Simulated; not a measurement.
## BaGaSnH: a film clamped to a substrate

Theory: DFT PBE, scalar-relativistic, plane waves, PAW. The runs took a 420 eV cutoff, a Γ-centred 9×9×6 mesh and Gaussian smearing (0.03 eV). Spin–orbit coupling is left out, which matters for the heavy elements here. No spin polarisation. Energies are free energies at this smearing, counted from the undisturbed cell; pressure is positive in compression.

Zero of the scan (as given, not relaxed at this level; it stands at 0.0 GPa, and it needn't be the usual structure):

```
Ba Ga Sn H
1.0
     4.59140    0.00000    0.00000
    -2.29570    3.97627    0.00000
     0.00000    0.00000    5.42570
Ba Ga Sn H
1 1 1 1
Direct
  0.33333 0.66667 0.00000
  0.00000 0.00000 0.58770
  0.66667 0.33333 0.45940
  0.00000 0.00000 0.90920
```

The cell (4 atoms, V0 = 99.06 Å³) is strained by p along both x and y and by q along z, fractional coordinates fixed. τp = (1/V0) ∂E/∂p = (σxx + σyy)(1 + p)(1 + q) and τq = (1/V0) ∂E/∂q = σzz(1 + p)², with tension positive.

```csv
p,q,ΔE (meV/atom),τp (GPa),τq (GPa)
0.000,0.000,0.00,-0.06,0.18
-0.050,0.000,52.00,-14.44,-1.94
0.050,0.000,36.94,8.96,1.58
0.000,-0.050,11.90,-2.05,-3.45
0.000,0.050,12.06,1.43,2.81
```

Question: Get the second derivatives of the energy density.

Answer: Central differences give A = ∂τp/∂p = 234 GPa (C11 + C22 + 2 C12), C = ∂τq/∂q = 63 GPa (C33) and the cross term B = ∂τq/∂p = 35 GPa (C13 + C23); ∂τp/∂q = 35 GPa must equal B, and any difference shows higher-order terms. Steps this large leave an error of some per cent of A or C in all of these, which can swamp a small B. The ions are clamped.

Question: A film of this crystal grows with z along the normal on a substrate that imposes p. How does its thickness respond, and what does the misfit cost?

Answer: Count p and q from the stress-free cell. A free surface needs τq = 0, so q = −(B/C) p = -0.56 p. The energy density left is (A − B²/C) p²/2 = M p², with the biaxial modulus M = 107 GPa; a misfit of 1 % costs 1.66 meV/atom, against 1.81 meV/atom if the thickness were held.

Forces appear on the atoms along this scan, and letting them relax would lower the energy and soften the response. The gap closes along the scan, which can put kinks into the curve.

Timing: 9 of the runs behind this (PBE single point; inputs of 4 atoms) took 10 to 14 s of wall time each (median 12 s), on one thread (processor not recorded). Launch command: `dft run input.yaml --threads 1 --pin off --max-ram 1228MiB --backend cpu --events-out ev --progress --plain --runs-dir out`. The program was a development build.
